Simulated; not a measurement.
**LDA, PBE, PBEsol and r²SCAN on InSb**

```
In Sb
1.0
     0.00000    3.23910    3.23910
     3.23910    0.00000    3.23910
     3.23910    3.23910    0.00000
In Sb
1 1
Direct
  0.00000 0.00000 0.00000
  0.75000 0.75000 0.75000
```

Atoms are numbered in the order listed.

The cell is COD entry 9008853, as deposited and not checked against the literature; nothing was relaxed.

No spin–orbit coupling, which matters for the heavy atoms here.

One fixed cell is solved with several functionals by LAPW (all electrons), scalar-relativistically. A positive pressure means that the functional wants a larger cell.

Numerical set-up: a Γ-centred 10×10×10 k mesh, Fermi–Dirac smearing of 0.03 eV, basis error target 0.25 meV/atom, no spin polarisation.

Gaps under 0.4 eV may close at points that the mesh misses.

```
setting  P (GPa)  gap over the k mesh and a high-symmetry path (eV)  lowest level at Γ above −25 eV, from the valence-band top or, without a gap, the Fermi level (eV)
    PBE     3.15                                               none                                                                                             -14.62
    LDA    -0.58                                               none                                                                                             -14.55
 PBEsol        ?                                               none                                                                                             -14.57
 r²SCAN        ?                                               0.25                                                                                             -15.14
```

Q: Give the missing entry: row "r²SCAN", column "P (GPa)".

A: 1.69.

Q: Give the missing entry: row "PBEsol", column "P (GPa)".

A: 0.85.

Time and hardware: 4 timed runs behind this (inputs of 2 atoms) took 39 to 54 s of wall time each, on one thread of Arm Neoverse V1 or Intel Xeon Platinum 8488C (Sapphire Rapids). Launch command: `dft run input.yaml --threads 1 --pin off --max-ram 2048MiB --backend cpu --events-out ev --progress --plain --runs-dir out`. The hosts were shared, so the times are rough. The program was a development build.
